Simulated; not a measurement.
**Structures of BaGa2H2: which is lowest?**

Plane-wave DFT with scalar-relativistic PAW potentials, cutoff 420 eV, Γ-centred meshes chosen by cell and gap, Gaussian smearing with energies taken to zero width. Every cell was relaxed (cell and atoms) in a run of its own, within the symmetry of its start. Functional: PBE.

Relaxed structures (starts from databases or built by putting these elements on another compound's sites):
A. I4/mmm, 5 atoms in the computed cell, a = 3.757 Å, c = 12.592 Å; sites (symmetry × multiplicity) Ba 4/mmm × 2, Ga -4m2 × 4, H 4mm × 4; start: built
B. P-3m1, 5 atoms in the computed cell, a = 4.554 Å, c = 4.944 Å; sites (symmetry × multiplicity) Ba -3m. × 1, Ga 3m. × 2, H 3m. × 2; start: database

Rank them by energy. Could pressure change the order?

| structure | group | E − E(lowest) (meV/atom) | V (Å³/atom) | gap on mesh (eV) |
| --- | --- | --- | --- | --- |
| B | P-3m1 | 0.0 | 17.75 | 0.00 |
| A | I4/mmm | 451 | 17.78 | 0.00 |

B is lowest, 451 meV/atom under A. The two lowest differ in volume by under 3 %, too little for a first-order estimate of what pressure does to that pair (other pairs aren't weighed here); with rigid cells even 3 % in favour of the higher one would need about 136 GPa. Other structures may lie lower than all of these, and vibrations aren't counted.

Spin-orbit coupling is left out, which matters for the bands of heavy elements.

Of two timed runs behind this (PBE cell relaxation; inputs of 5 atoms), the shorter needed 40 s of wall time and the longer 71 s, on one thread of Intel Xeon 6975P-C (Granite Rapids). Launch command: `dft run input.yaml --threads 1 --pin off --max-ram 2560MiB --backend cpu --events-out ev --progress --plain --runs-dir out`. The hosts were shared, so the times are rough. The program was a development build.
